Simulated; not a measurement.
Runs of the program on MnRh. The structure is cubic, space group Pm-3m (No. 221). The conventional cell has a = 3.044 Å, b = 3.044 Å, c = 3.044 Å, α = 90.00°, β = 90.00°, γ = 90.00°. Rh (site symmetry m-3m) is surrounded by 8 Mn at 2.64 Å. Mn (site symmetry m-3m) has 8 Rh at 2.64 Å as nearest neighbours.

| task | level | spin | U | k mesh | smearing | points for each segment of the path | hubbard projectors | double counting | gap on the mesh (eV) | pressure (GPa) | moment (μB) |
| --- | --- | --- | --- | --- | --- | --- | --- | --- | --- | --- | --- |
| band structure | revPBE+D3(BJ) | non-collinear, program default start | - | 7 × 7 × 7 | methfessel-paxton 0.2 eV | 14 | - | - | none | -26.4 | 0.00 |
| single point | PBE | collinear, ferromagnetic start | - | 9 × 9 × 9 | gaussian 0.02 eV | - | - | - | none | (b) | 4.10 |
| single point | PBEsol | collinear, ferromagnetic start | - | 9 × 9 × 9 | gaussian 0.05 eV | - | - | - | none | (a) | 4.09 |
| band structure | RPBE+D4+U | collinear, random start | Mn d U = 6 eV, Rh d U = 8 eV | 9 × 9 × 9 | methfessel-paxton 0.1 eV | 14 | ortho-atomic (the default) | fll (the default) | none | 13.6 | 5.10 |

Alike in all rows: potentials or basis built-in PAW; cell as given; cutoff (eV) 420.

Fill in the values left out.

(a) -10.2; (b) -2.0.

Caveats: the PAW data sets come from PBE, with cores solved anew for the run's functional, which leaves a small shift of forces and pressure (some runs); pairwise dispersion overbinds metals, which lowers pressure and volume (some runs); so large a pressure means that the cell lies far from this level's equilibrium, or that cutoff or potentials fall short (some runs); the magnetic or orbital state may not be the lowest (some runs); the U is typed as a test and isn't derived for this compound (some runs); the starting moments weren't kept (some runs).

A k mesh can miss the band edges, and the runs leave out spin-orbit coupling on Rh.

A gap of «none» marks a metal or a gap under the smearing width.

Wall-clock times with 2 atoms in the input: PBE single point, 2 s; PBEsol single point, 2.7 s; RPBE+D4+U band structure, 5.8 s; revPBE+D3(BJ) band structure, 6.6 s. They ran on 2 threads of Arm Neoverse V2. Launch command: `dft run input.yaml --threads 2 --pin off --max-ram 5632MiB --backend cpu --events-out ev --progress --plain --runs-dir out`. The times give a sense of scale, and aren't a controlled comparison. The hosts were shared, and the program was a development build.
